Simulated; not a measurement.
**Cu3Pd (Pm-3m): electronic heat capacity and spin susceptibility from the density of states**

Computed with DFT PBE, scalar-relativistic, plane waves, PAW.

Plane waves to 420 eV, a k mesh through Γ of 12×12×12 on the computed 4-atom cell and Gaussian smearing (0.10 eV); no spin polarisation.

Relaxed cell: Pm-3m, a = 3.719 Å, b = 3.719 Å, c = 3.719 Å, α = 90.00°, β = 90.00°, γ = 90.00°, 4 atoms in the primitive cell. Whether it is the stable form of this composition wasn't checked.

The density of states at the Fermi level is 1.800 states/eV in the cell of 4 atoms (1 formula unit; both spins, tetrahedra on a 18×18×18 mesh).

**Question.** What Sommerfeld coefficient and Pauli susceptibility does this give?

**Answer.** Per formula unit N(E_F) = 1.800 states/eV. γ = (π²/3) k_B² N(E_F) N_A = 2.357 mJ/(mol K²) per state/eV, so γ = 4.2 mJ/(mol K²), a mole of formula units. χ_P = μ_B² N(E_F) N_A = 3.23×10⁻⁵ emu/mol per state/eV gives 5.8×10⁻⁵ emu/mol. This is the bare band result: a measured γ of the same phase is as a rule larger by a factor 1 + λ from phonons and spin fluctuations, the spin part of χ is larger by the Stoner factor, and a measured χ also holds orbital and core terms. N(E_F) at one energy is sensitive to the mesh where the density of states has sharp peaks.

Cost: 1 run of about 0.87 core-minutes, on Arm Neoverse V2 (shared hosts).